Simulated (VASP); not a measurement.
Here is a VASP 6.6.1 calculation.

File INCAR:

```
  PREC = Accurate
  ENCUT = 520
  EDIFF = 1E-7
  ISMEAR = 0
  SIGMA = 0.1
  LREAL = False
  LASPH = True
  NELM = 100
  ALGO = Fast
  ISIF = 2
  LWAVE = False
  LCHARG = True
  GGA = PE
  LELF = True
  LVHAR = True
  NBANDS = 30
```

KPOINTS

```
regular mesh
0
Gamma
  10 10 10
```

POSCAR

```
CuAu3
1.0
    3.8237452000      0.0000000000      0.0000000000
    0.0000000000      3.8237452000      0.0000000000
    0.0000000000      0.0000000000      3.8237452000
Cu Au
1 3
Direct
    0.0000000000      0.0000000000      0.0000000000
    0.0000000000      0.5000000000      0.5000000000
    0.5000000000      0.0000000000      0.5000000000
    0.5000000000      0.5000000000      0.0000000000
```

Potentials or basis: VASP PAW PBE potentials, release 64 (Cu, Au).

Run with:

```bash
$ cat potpaw_PBE.64/Cu/POTCAR potpaw_PBE.64/Au/POTCAR > POTCAR
$ mpirun -np 1 vasp_std > vasp.out
```

What does it give for the pressure?

38.0 GPa.

What does it give for the band gap on the k mesh?

None (metal or under the smearing width).

Caveat: so large a pressure means that the cell lies far from this level's equilibrium, or that cutoff or potentials fall short. The run has no spin-orbit coupling, so splittings on Au are missing.

Cost: the PBE single point behind this (4 atoms in its input) took 54 s of wall time on one MPI rank of Intel Xeon 6975P-C (Granite Rapids). The host was shared with other jobs.
